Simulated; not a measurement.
## Se: equation of state with r2SCAN

Se:

```xyz
3
Lattice="4.3662 0.0000 0.0000 -2.1831 3.7812 0.0000 0.0000 0.0000 4.9536" Properties=species:S:1:pos:R:3 pbc="T T T"
Se    1.6910    2.9289    0.0000
Se   -0.4921    0.8523    3.3024
Se    0.9841    0.0000    1.6512
```

* Program: an electronic-structure code
* Task: equation of state
* Functional: r2SCAN
* Potentials or basis: all-electron LAPW, scalar-relativistic
* Basis error allowed: 0.002 eV/atom
* k mesh: 7 × 7 × 6
* Occupations: fermi-dirac, width 0.05 eV
* Spin: no spin polarisation

```
Equilibrium volume                        : 27.91 Å³/atom
Bulk modulus at fixed shape and positions : 55 GPa
Pressure derivative of the bulk modulus   : 4.3
```

Energy against volume, from the lowest point:
| volume (Å³/atom) | energy (meV/atom) |
| --- | --- |
| 25.625 | 37.54 |
| 26.170 | 20.92 |
| 26.716 | 9.47 |
| 27.261 | 2.64 |
| 27.806 | 0.00 |
| 28.351 | 1.10 |
| 28.896 | 5.60 |

All runs of the series together: 3.8 min on 2 threads of Arm Neoverse V2, with other jobs on the host.

Caveat: the cell was scaled at fixed shape and fractional positions, which overstates the stiffness of a crystal with free parameters, most of all of layers and chains.
